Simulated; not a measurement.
**SiO2: the band gap up the ladder of functionals**

The task here is to estimate one member of a computed series from the others.

Code: an electronic-structure code. PAW datasets, plane waves. Computed at 0 K without zero-point motion; spin polarisation is off.

### The system as given

The cell was relaxed beforehand with r2SCAN.

It is orthorhombic, Ima2 (No. 46); a = 9.837 Å, b = 8.546 Å, c = 5.104 Å in the conventional setting, 17.88 Å³ an atom. Around Si lie 4 O at 1.60–1.62 Å; around O lie 2 Si at 1.61–1.62 Å; around O lie 2 Si at 1.60 Å; around O lie 2 Si at 1.62 Å.

Coordinates:

```
CELL_PARAMETERS angstrom
-4.91840 4.27288 2.55182
4.91840 -4.27288 2.55182
4.91840 4.27288 -2.55182
ATOMIC_POSITIONS crystal
Si 0.85020 0.59238 0.44181
Si 0.15057 0.40838 0.55819
Si 0.85020 0.90838 0.75781
Si 0.15057 0.09238 0.24219
O 0.92290 0.76837 0.27205
O 0.06192 0.06192 0.00000
O 0.49632 0.26837 0.34547
O 0.49632 0.65085 0.72795
O 0.12413 0.27351 0.35062
O 0.92289 0.77351 0.64938
O 0.06192 0.56192 0.50000
O 0.92290 0.15085 0.65453
```

Set-up of the first run:

Contents of input.yaml:

```yaml
crystal:
  lattice:
    - [-4.9184048028, 4.2728816539, 2.5518225073]
    - [4.9184048028, -4.2728816539, 2.5518225073]
    - [4.9184048028, 4.2728816539, -2.5518225073]
  atoms:
    - { symbol: Si, position: [0.850195009, 0.5923824452, 0.441814184] }
    - { symbol: Si, position: [0.1505682612, 0.408380825, 0.558185816] }
    - { symbol: Si, position: [0.850195009, 0.908380825, 0.7578125638] }
    - { symbol: Si, position: [0.1505682612, 0.0923824452, 0.2421874362] }
    - { symbol: O, position: [0.9229026285, 0.7683680626, 0.2720494727] }
    - { symbol: O, position: [0.0619233047, 0.0619233047, 0.0] }
    - { symbol: O, position: [0.49631859, 0.2683680626, 0.3454654341] }
    - { symbol: O, position: [0.49631859, 0.6508531559, 0.7279505273] }
    - { symbol: O, position: [0.1241308134, 0.2735111866, 0.3506196268] }
    - { symbol: O, position: [0.9228915598, 0.7735111866, 0.6493803732] }
    - { symbol: O, position: [0.0619233047, 0.5619233047, 0.5] }
    - { symbol: O, position: [0.9229026285, 0.1508531559, 0.6545345659] }
kpoints:
  mp_grid: { grid: [6, 6, 6] }
  band_path:
    path:
      - [[0.0, 0.0, 0.0], [-0.5, 0.5, 0.5], [-0.5613168154695, 0.5613168154695, 0.4386831845305]]
      - [[-0.4386831845305, 0.4386831845305, -0.4386831845305], [0.0, 0.0, 0.0], [-0.3172964873518, -0.3172964873518, 0.3172964873518]]
      - [[-0.6827035126482, 0.3172964873518, 0.6827035126482], [-0.5, 0.5, 0.5]]
      - [[0.0, 0.0, 0.0], [-0.5, 2.163651222958e-17, 0.5], [-0.75, 0.25, 0.25], [-0.5, 5.697600869029e-17, -5.697600869029e-17], [0.0, 0.0, 0.0], [-0.5, 0.5, -2.071014762215e-17], [-0.75, 0.25, 0.25]]
    npoints: 10
hamiltonian:
  xc: pbe
scf:
  occupations: { method: fermi_dirac, width: 0.02 }
  n_extra_bands: 7
output:
  forces: true
  stress: true
  eigenvalues: true
```

Among the steps run: PBE band path; Single point with r2SCAN; HSE06 at the same geometry; Single point with PBE0.

One table of the session follows, with a row left open; its other results are not shown here.

```
 level  gap (eV)
   PBE      5.73
r2SCAN      6.45
 HSE06         ?
  PBE0      8.22
```

Estimate the missing values for HSE06.

The run gave: gap (eV): 7.45. In the column «gap (eV)» it lies between r2SCAN (6.45) and PBE0 (8.22).

Meshes: PBE 6×6×6, r2SCAN 6×6×6, HSE06 4×4×4, PBE0 4×4×4

PBE gives the least gap, 5.73 eV, and PBE0 the largest, 8.22 eV. PBE reaches 77 % of the HSE06 value, and r2SCAN 87 %. PBE0 lies 0.77 eV above HSE06, which differs from it by screening the long-range exchange.

Limits of these values: Warnings in the runs' records: stress scf threshold loose, stress exchange threshold loose.

Wall time of the runs with 12 atoms in the input: r2SCAN single point, 6.4 s; PBE band structure, 8.1 s; HSE06 single point, 70 s; PBE0 single point, 72 s. They ran on one NVIDIA H100 GPU, with 2 threads of AMD EPYC 7R13 (Zen 3). The times give a sense of scale, and aren't a controlled comparison. The hosts were shared, so the times are rough. The program was a development build.
